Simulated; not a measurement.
Runs of the program on ZnPt. The structure is tetragonal, space group P4/mmm (No. 123). The conventional cell has a = 2.864 Å, b = 2.864 Å, c = 3.510 Å, α = 90.00°, β = 90.00°, γ = 90.00°. Around Pt (site symmetry 4/mmm) lie 8 Zn at 2.68 Å and 4 Pt at 2.86 Å. Around Zn (site symmetry 4/mmm) lie 8 Pt at 2.68 Å and 4 Zn at 2.86 Å.

```csv
task,level,cell,k mesh,cutoff (eV),smearing,points for each segment of the path,broadening,mesh quality,gap on the mesh (eV),pressure (GPa)
single point,PBEsol,as given,9 × 9 × 8,420,gaussian 0.05 eV,-,-,not flagged,none,-5.8
band structure,BLYP,as given,9 × 9 × 8,420,fermi-dirac 0.05 eV,14,-,not flagged,none,12.8
band structure,r2SCAN,as given,9 × 9 × 8,500,fermi-dirac 0.05 eV,14,-,not flagged,none,(a)
density of states,PBE0+D3(BJ),as given,5 × 5 × 4,420,fermi-dirac 0.05 eV,-,-,coarse,none,-
single point,r2SCAN0+D3(BJ),cell strained at random at fixed volume,5 × 5 × 4,500,methfessel-paxton 0.2 eV,-,-,coarse,none,-
single point,B3LYP+D4,as given,5 × 5 × 4,420,methfessel-paxton 0.1 eV,-,-,coarse,none,-
atomic charges,HSE03,as given,5 × 5 × 4,420,gaussian 0.01 eV,-,-,coarse,none,-
optical spectrum,BLYP+D3(BJ),as given,9 × 9 × 8,420,methfessel-paxton 0.1 eV,-,0.05 eV,not flagged,none,-
```

Alike in all rows: potentials or basis built-in PAW; no spin polarisation.

Task: Estimate the missing entries.

Result: (a) -3.2.

Caveats: some runs use coarse meshes; the PAW data sets come from PBE, with cores solved anew for the run's functional, which leaves a small shift of forces and pressure; pairwise dispersion overbinds metals, which lowers pressure and volume (some runs); the potentials were made for another functional, which shifts forces and pressure (some runs).

A k mesh can miss the band edges, and the runs leave out spin-orbit coupling on Pt.

A gap of «none» marks a metal or a gap under the smearing width.

Not every run made on this cell is shown here.

Run times: 8 timed runs behind this (inputs of 2 atoms) needed 1.8 to 84 s of wall time each (median 29 s), on 1 to 2 threads of various Arm Neoverse and Intel Xeon processors. Of these: PBEsol single point, 1.8 s on one thread; BLYP band structure, 3 s on 2 threads; r2SCAN band structure, 6.3 s on 2 threads; B3LYP+D4 single point, 30 s on 2 threads; r2SCAN0+D3(BJ) single point, 71 s on 2 threads. The times give a sense of scale, and aren't a controlled comparison. The hosts were shared with other jobs. The program was a development build.
